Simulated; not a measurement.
Cell and atoms are relaxed with the symmetry kept. Start:

```xyz
4
Lattice="0.0000 3.0830 3.0830 3.0830 0.0000 3.0830 3.0830 3.0830 0.0000" Properties=species:S:1:pos:R:3 pbc="T T T"
Cu    3.0830    3.0830    3.0830
Cu    4.6245    4.6245    4.6245
Cu    1.5415    1.5415    1.5415
Sn    0.0000    0.0000    0.0000
```

Theory: DFT PBEsol, scalar-relativistic, plane waves, PAW.

Settings: cutoff 420 eV, Γ-centred mesh 12×12×12 on the computed 4-atom cell, Gaussian smearing of 0.10 eV; no spin polarisation.

Question: What does it relax to?

Answer: The volume falls by 0.80 Å³/atom to 13.85 Å³/atom, and the energy falls by 16.5 meV/atom. Final structure:
```cif
data_structure
_symmetry_space_group_name_H-M 'P 1'
_symmetry_Int_Tables_number 1
_cell_length_a 4.2795
_cell_length_b 4.2795
_cell_length_c 4.2795
_cell_angle_alpha 60.000
_cell_angle_beta 60.000
_cell_angle_gamma 60.000
_cell_volume 55.42
loop_
_atom_site_label
_atom_site_type_symbol
_atom_site_fract_x
_atom_site_fract_y
_atom_site_fract_z
_atom_site_occupancy
Cu1 Cu 0.50000 0.50000 0.50000 1
Cu2 Cu 0.75000 0.75000 0.75000 1
Cu3 Cu 0.25000 0.25000 0.25000 1
Sn1 Sn 0.00000 0.00000 0.00000 1
```

Cost: a run of the PBEsol cell relaxation behind this (4 atoms in its input) took 50 s (wall time) on one thread of Intel Xeon Platinum 8488C (Sapphire Rapids), with a peak memory of 0.48 GiB. The host was shared with other jobs. The program was a development build.
